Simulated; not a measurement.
Ni₃Sb, space group Fm-3m: an equation of state with a fit, run with the DFT code, driven from Python.

`eos_ni3sb.py`
```python
"""Bulk modulus of Ni3Sb from an E(V) curve."""

import logging
import sys
import warnings

import dft
import numpy as np
from scipy.optimize import curve_fit

logging.basicConfig(stream=sys.stdout, format="%(levelname)s:%(name)s:%(message)s")
log = logging.getLogger("calc")
log.setLevel(logging.INFO)

XC = "pbesol"
CUTOFF = 510
KMESH = (7, 7, 7)

vectors0 = np.array([
    [0.0, 2.932053, 2.932053],
    [2.932053, 0.0, 2.932053],
    [2.932053, 2.932053, 0.0],
])
sites = [
    ("Ni", (0.5, 0.5, 0.5), 1.5),
    ("Ni", (0.25, 0.25, 0.25), 1.5),
    ("Ni", (0.75, 0.75, 0.75), 1.5),
    ("Sb", (0.0, 0.0, 0.0), 0.0),
]


def build(cell):
    crystal = dft.Crystal(lattice=dft.Lattice.of(cell))
    for symbol, position, moment in sites:
        crystal = crystal.atom(symbol, position, moment=moment or None)
    return crystal

def vinet(v, e0, v0, b0, b1):
    eta = (v / v0) ** (1 / 3)
    return e0 + 2 * b0 * v0 / (b1 - 1) ** 2 * (2 - (5 + 3 * b1 * (eta - 1) - 3 * eta) * np.exp(-1.5 * (b1 - 1) * (eta - 1)))


def main() -> None:
    warnings.simplefilter("ignore", dft.DeckWarning)

    # uniform scaling of the cell
    volumes, energies, pressures = [], [], []
    for scale in np.linspace(0.88, 1.12, 7):
        cell = vectors0 * scale ** (1 / 3)
        calculation = build(cell).calculation()
        calculation = calculation.functional(XC)
        calculation = calculation.pseudopotentials("paw").basis(CUTOFF)
        calculation = calculation.occupations(dft.OccupationsMethod.FERMI_DIRAC)
        calculation = calculation.spin("collinear")
        calculation = calculation.kpoints(*KMESH)
        calculation = calculation.stress()
        summary = calculation.run().report
        volumes.append(abs(np.linalg.det(cell)) / len(sites))
        energies.append(summary["free_energy_ev"] / len(sites))
        pressures.append(np.trace(summary["stress_gpa"]) / 3)
        log.info(f"V = {volumes[-1]:8.4f} A^3/atom  F = {energies[-1]:.5f} eV/atom  P = {pressures[-1]:8.3f} GPa")

    guess = (min(energies), volumes[int(np.argmin(energies))], 0.5, 4.5)
    (e0, v0, b0, b1), _ = curve_fit(vinet, np.array(volumes), np.array(energies), p0=guess, maxfev=20000)
    log.info(f"Vinet fit: V0 = {v0:.4f} A^3/atom, B0 = {160.21766 * b0:.1f} GPa, B1 = {b1:.2f}")
    print("largest residual", round(1000 * float(np.abs(vinet(np.array(volumes), e0, v0, b0, b1) - energies).max()), 3), "meV/atom")


if __name__ == "__main__":
    main()
```

Its results, one of them left out:

| V (Å³/atom) | F less the lowest row shown (meV/atom) |
| --- | --- |
| 11.091 | ? |
| 11.595 | 44.76 |
| 12.099 | 7.74 |
| 12.603 | 0.00 |
| 13.107 | 15.30 |
| 13.612 | 48.69 |
| 14.116 | 96.22 |

What is the missing energy at 11.091 Å³ an atom?

A third-order Birch-Murnaghan fit, E = E0 + (9 V0 B0 / 16) [(t - 1)³ B' + (t - 1)² (6 - 4t)] with t = (V0/V)^(2/3), through the 6 rows shown gives V0 = 12.502 Å³, B0 = 189.5 GPa, B' = 4.98 and E0 = -0.47 meV. At V = 11.091 Å³, t = 1.08312, and the fit extrapolates to 119.18 meV. The run gave 118.95 meV, a miss of 0.24 meV.

Reading the output:
- The SCF didn't keep the moments it started from (some shrank, vanished or turned); what is printed is the state reached.
- The mesh is modest for a metal, so energies can be off by several to tens of meV an atom and pressures by half a GPa or more; differences at equal mesh fare better.
- Pressure is positive in compression.
- The structure comes from a database of computed cells and needn't be a stable or known phase.
- The script silences the warnings on its input, which a real study should read.
- Hardware and time: 90 s on 1 thread of Arm Neoverse V1, with other jobs on the host, peak memory 0.57 GiB.
